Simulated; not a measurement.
# CsAu: strain energy, fitted

CsAu, Pm-3m, a = 4.047 Å. The structure is a COD entry; whether it is the stable form wasn't checked. The program: LDA, PAW, 420 eV, Γ-centred 8×8×8 mesh on 2 atoms, Gaussian smearing 0.02 eV; no spin polarisation. Series: biaxial strain in the a-b plane, c and atoms relaxed; x is the strain in per cent. y is the free energy over the unstrained cell, V0 = 33.146 Å³/atom.

| x (%) | y (meV/atom) |
| --- | --- |
| -3.0 | ? |
| -2.0 | 1.65 |
| -1.0 | 0.39 |
| 0.0 | 0.00 |
| 1.0 | 0.48 |
| 2.0 | 1.86 |
| 3.0 | 4.16 |

Problem. Fit y = c2 x² + c3 x³ to the other rows, turn c2 into a modulus, and predict the missing energy.

Solution. Least squares on the rows shown. y = 0.4340 x² + 0.01005 x³. In eV per unit strain² c2 is 4.340; M is the biaxial modulus (E = M V0 ε²): 4.340 × 160.2 / (33.146) = 21 GPa. At x = -3.0 the fit asked for gives 3.63 meV/atom. The run gave 3.79 meV/atom, so the fit is 0.16 meV/atom too low, 3.8 % of the span of the series, against an rms of 0.03 meV/atom on the fitted rows. The row lies outside the fitted range. With a term in x⁴ added, a fit to the same known rows predicts 3.44 meV/atom, further off still.

Spin–orbit coupling is left out, which can shift energies with elements as heavy as these.

Timing: 14 of the runs behind this (inputs of 2 atoms) took 1.3 to 27 s of wall time each (median 9 s), on one thread of Arm Neoverse V1 or Intel Xeon 6975P-C (Granite Rapids). For example: LDA single point, 1.3 s; LDA cell relaxation (6 runs), 20 to 27 s each. Each time covers all that its run computed. The hosts were shared, and the program was a development build.
